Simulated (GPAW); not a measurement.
Runs of GPAW 26.7.0 on TaSeS. Symmetry: P3m1, No. 156, trigonal system. Conventional cell: a = 3.433 Å, b = 3.433 Å, c = 6.400 Å, α = 90.00°, β = 90.00°, γ = 120.00°. Ta (site symmetry 3m) has 3 S at 2.49 Å and 3 Se at 2.62 Å as nearest neighbours. Se (site symmetry 3m) has 3 Ta at 2.62 Å as nearest neighbours. S (site symmetry 3m) is surrounded by 3 Ta at 2.49 Å. The cell comes from a database or a generator and needn't be the stable form of this composition.

| task | level | potentials or basis | U | k mesh | band path | band points | pressure (GPa) | largest force (eV/Å) |
| --- | --- | --- | --- | --- | --- | --- | --- | --- |
| band structure | PBEsol+U | PAW data sets generated in the run's folder for this functional, pw | Ta d U = 6 eV | 9 × 9 × 4 | GMKGALHA,LM,KH | 100 | 0.8 | (d) |
| band structure | PBEsol+U | PAW data sets generated in the run's folder for this functional, pw | Ta d U = 8 eV | 9 × 9 × 4 | GMKGALHA,LM,KH | 100 | (c) | 0.23 |
| band structure | PBEsol+U | PAW data sets generated in the run's folder for this functional, pw | Ta d U = 1 eV | 9 × 9 × 4 | GMKGALHA,LM,KH | 100 | (b) | 0.35 |
| band structure | PBEsol+U | PAW data sets generated in the run's folder for this functional, pw | Ta d U = 2 eV | 9 × 9 × 4 | GMKGALHA,LM,KH | 100 | -2.7 | 0.31 |
| band structure | PBEsol+U | PAW data sets generated in the run's folder for this functional, pw | Ta d U = 3 eV | 9 × 9 × 4 | GMKGALHA,LM,KH | 100 | -1.9 | 0.26 |
| band structure | PBEsol | PAW data sets generated in the run's folder for this functional, pw | - | 9 × 9 × 4 | GMKGALHA,LM,KH | 100 | -4.2 | (a) |

Alike in all rows: no spin polarisation; cell as given; cutoff (eV) 600; smearing fermi-dirac 0.05 eV.

Estimate the missing entries.

(a) 0.40; (b) -3.5; (c) 2.8; (d) 0.18.

Caveats: this functional lacks dispersion, which binds the layers, so the pressure and a relaxed spacing across them are unreliable; U without spin polarisation on a metal has little footing (some runs).

Wall-clock times with 3 atoms in the input: PBEsol band structure, 1.7 min; PBEsol+U band structure (5 runs), 1.8 to 2.1 min each. They ran on one thread of Arm Neoverse V1. The times give a sense of scale, and aren't a controlled comparison. The hosts were shared, so the times are rough.
